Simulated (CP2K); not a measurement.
GaN:

```
Ga N
1.0
     3.18693    0.00000    0.00000
     1.59347    2.75996    0.00000
     1.59347    0.91999    2.60212
Ga N
1 1
Cartesian
  0.0000 0.0000 0.0000
  1.5935 0.9200 0.6505
```

The cell is a database's computed one.

Base run:

| Property | Result |
| --- | --- |
| Program | CP2K 2026.2 |
| Functional | HLE16 |
| Potentials or basis | GTH_POTENTIALS Ga GTH-PBE-q13, N GTH-PBE-q5; DZVP-MOLOPT-SR-GTH basis |
| Density cutoff | 6123 eV |
| k mesh | 10 × 10 × 10 |
| Occupations | fermi-dirac, width 0.05 eV |
| Spin | no spin polarisation |

Its results: band gap on the k mesh 2.64 eV, direct; pressure -25.6 GPa.

The run is repeated on the same cell with these changes: functional from HLE16 to PBE. What comes out?

Band gap on the k mesh 1.71 eV, direct; pressure 7.5 GPa.

Caveats: the basis of atomic orbitals isn't converged, which shifts pressures, moduli and gaps; the run breaks the cell's symmetry a little; the potentials were made for a functional far from this one (some runs); the potentials were made for another functional, which shifts forces and pressure (some runs).

Wall time of the runs with 2 atoms in the input: PBE band structure, 62 s; HLE16 band structure, 69 s. They ran on one thread of Arm Neoverse V2. Launch command: `OMP_NUM_THREADS=1 cp2k.psmp -i gan_bands.inp -o gan_bands.out`. Each time covers all that its run computed. The hosts were shared with other jobs, which can slow a run.
